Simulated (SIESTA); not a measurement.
ThSb:

```
Th Sb
1.0
     0.00000    3.15900    3.15900
     3.15900    0.00000    3.15900
     3.15900    3.15900    0.00000
Th Sb
1 1
Direct
  0.00000 0.00000 0.00000
  0.50000 0.50000 0.50000
```

* Program: SIESTA 5.4.2
* Task: relaxation of cell and atoms
* Functional: WC
* Potentials or basis: PseudoDojo 0.4 standard with unnamed-code NC actinides (PBEsol and PBE files)
* Basis: DZP (energy shift 0.003 Ry; two zetas on semicore shells)
* Grid cutoff: 800 Ry
* Energy shift: 0.003 Ry
* k mesh: 5 × 5 × 5
* Occupations: fermi-dirac, width 0.05 eV
* Spin: no spin polarisation

At the start: pressure 4.6 GPa; volume 31.52 Å³/atom.

**Question.** Where does the relaxation end?

**Answer.** Over 4 steps the energy falls by 23.3 meV/atom and the volume is 33.13 Å³/atom (+5.1 %); space group Fm-3m (No. 225, to 0.05 Å).

The path:
```
step  energy change (eV)  largest force (eV/Å)  pressure (GPa)  volume (Å³)
   1              0.0000                0.0000            4.57        63.05
   2             -0.0420                0.0000            1.20        65.26
   3             -0.0219                0.0000           -2.96        68.90
   4             -0.0465                0.0000            0.06        66.26
```

Final structure:
```xyz
2
Lattice="0.0000 3.2117 3.2117 3.2117 0.0000 3.2117 3.2117 3.2117 0.0000" Properties=species:S:1:pos:R:3 pbc="T T T"
Th    0.0000    0.0000    0.0000
Sb    3.2117    3.2117    3.2117
```

Caveat: the potentials were made for another functional, which shifts forces and pressure; short orbitals over semicore shells can move pressures by several GPa; the basis of atomic orbitals isn't converged, which shifts pressures, moduli and gaps.

Run time: the WC cell relaxation behind this (2 atoms in its input) took 4.3 min (wall time) on one thread of Arm Neoverse V1. Launch command: `siesta < ThSb.fdf > ThSb.out 2>&1`. The host was shared with other jobs, which can slow a run.
